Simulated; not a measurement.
## Ca-43 NMR of the central transition in Ca3V2O8

Cell: a computed structure from the Materials Project (it need not be an observed phase).

Space group C2/m (No. 12); a = 9.5894, b = 5.5216, c = 7.0414 Å, β = 116.47°.

```csv
site,Wyckoff,site symmetry,x,y,z
Ca1,4i,m,0.8063,0.0000,0.4109
Ca3,2a,2/m,0.0000,0.0000,0.0000
V,4i,m,0.5968,0.0000,0.7880
O6,8j,1,0.4834,0.2556,0.6978
O7,4i,m,0.6843,0.0000,0.0564
O8,4i,m,0.2635,0.0000,0.3028
```

One atom of each set is listed; the run and its k-mesh use a cell of 13 atoms with edges of 5.53, 5.53, 7.04 Å.

The numbers come from a DFT calculation (r2SCAN, plane waves and PAW, scalar-relativistic, 500 eV cutoff, Γ-centred 5×5×4 k-points, Fermi–Dirac smearing 0.02 eV).

Ca-43 has I = 7/2 and Q = -40.80 mb (Pyykkö 2018); at 23.5 T its Larmor frequency is ν₀ = 67.4 MHz. Only the quadrupole interaction is simulated: positions count from each site's isotropic chemical shift, and J coupling is left out, as are shift anisotropy and dipolar coupling, which fast spinning averages.

**Question.** Give C_Q, η, the quadrupolar product P_Q = |C_Q|(1 + η²/3)^½, the second-order isotropic shift and the breadth of the pattern (fast magic-angle spinning) for each Ca site.

**Answer.** 

```csv
site,first shell,C_Q (MHz),η,P_Q (MHz),δ_QIS (ppm),breadth (kHz)
Ca1,4 O at 2.24–2.39 Å; also 6 O at 2.80–2.90 Å,6.26,0.02,6.26,-22.0,3.19
Ca3,6 O at 2.46–2.48 Å,5.26,0.02,5.26,-15.5,2.25
```

δ_QIS = −(ν_Q²/30ν₀²)[I(I+1) − 3/4](1 + η²/3) × 10⁶ ppm with ν_Q = 3|C_Q|/[2I(2I−1)]; it falls as 1/B₀² in ppm, and the breadth as 1/B₀ in kHz.

At Ca1 V_zz points along its shortest bond, to O (within 2°).

The largest force is 0.4 eV/Å, so the atoms aren't at the calculated equilibrium and relaxing them would move these values.

Cost: the run behind this (13 atoms in its input) took 82 s on one thread of Arm Neoverse V1. Command: `dft run input.yaml --threads 1 --pin off --max-ram 2560MiB --backend cpu --events-out ev --progress --plain --runs-dir out`. The host was shared with other jobs. The program was a development build.
